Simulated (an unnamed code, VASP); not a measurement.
## One calculation of InGaAs2, two programs

The input INCAR:

```
PREC = Accurate
ENCUT = 520
EDIFF = 1E-6
ISMEAR = 0
SIGMA = 0.02
LREAL = False
LASPH = True
NELM = 100
ALGO = Normal
ISIF = 2
LWAVE = False
LCHARG = False
GGA = PE
NBANDS = 26
```

File KPOINTS:

```
Automatic mesh
0
Gamma
  6 6 6
```

POSCAR

```
InGaAs2
1.0
    4.1345861757      0.0000000000      0.0000000000
    0.0000000000      4.1345861757      0.0000000000
    0.0000000000      0.0000000000      5.6556935928
In Ga As
1 1 2
Direct
    0.0000000000      0.0000000000      0.5000000000
    0.5000000000      0.5000000000      0.0000000000
    0.5000000000      0.0000000000      0.7091753331
    0.0000000000      0.5000000000      0.2908246669
```

Input for the unnamed code:

```yaml
crystal:
  lattice:
    - [4.1345861757, 0.0, 0.0]
    - [0.0, 4.1345861757, 0.0]
    - [0.0, 0.0, 5.6556935928]
  atoms:
    - { symbol: In, position: [0.0, 0.0, 0.5] }
    - { symbol: Ga, position: [0.5, 0.5, 0.0] }
    - { symbol: As, position: [0.5, 0.0, 0.7091753331] }
    - { symbol: As, position: [0.0, 0.5, 0.2908246669] }
basis:
  ecutwfc: 420
kpoints:
  mp_grid: { grid: [6, 6, 6] }
hamiltonian:
  xc: pbe
scf:
  occupations: { method: gaussian, width: 0.02 }
output:
  forces: true
  stress: true
  eigenvalues: true
```

Alike in both runs: task single point; functional PBE; k mesh 6 × 6 × 6; occupations gaussian, width 0.02 eV; no spin polarisation.

|  | VASP | unnamed code |
| --- | --- | --- |
| version | VASP 6.6.1 | unnamed code |
| potentials or method | VASP PAW PBE potentials, release 64 (In_d, Ga_d, As) | scalar-relativistic, plane waves, PAW |
| plane-wave cutoff (eV) | 520 | 420 |
| valence electrons in the cell | 36 | 56 |

VASP gave:

- gap on the k mesh at the Fermi level (eV): 0.16
- least direct gap on the mesh (eV): 0.16
- pressure (GPa): 12.3
- largest component of the traceless stress (GPa): 4.04
- rms of the force components (eV/Å): 1.813

Problem. Which values does the unnamed code return?

Solution. gap on the k mesh at the Fermi level (eV): 0.15; least direct gap on the mesh (eV): 0.15; pressure (GPa): 12.1; largest component of the traceless stress (GPa): 4.02; rms of the force components (eV/Å): 1.811.

Atom by atom the forces differ by 0.001 eV/Å (rms over components). The two sets of potentials don't hold the same shells in valence.

Caveats: spin-orbit coupling is left out, which moves the levels of the heavy elements; forces of over 1 eV/Å show positions far from the minimum, so gaps and moduli don't describe the material at rest. A k mesh can miss the band edges.

Time and hardware:

- unnamed code: 18 s of wall time on 1 thread (processor not recorded), started by `dft run input.yaml --threads 1 --pin off --max-ram 1331MiB --backend cpu --events-out ev --progress --plain --runs-dir out`.

Each run was timed once on a host shared with other jobs, which can slow it. A time includes anything else that the run computed. The unnamed code was a development build.
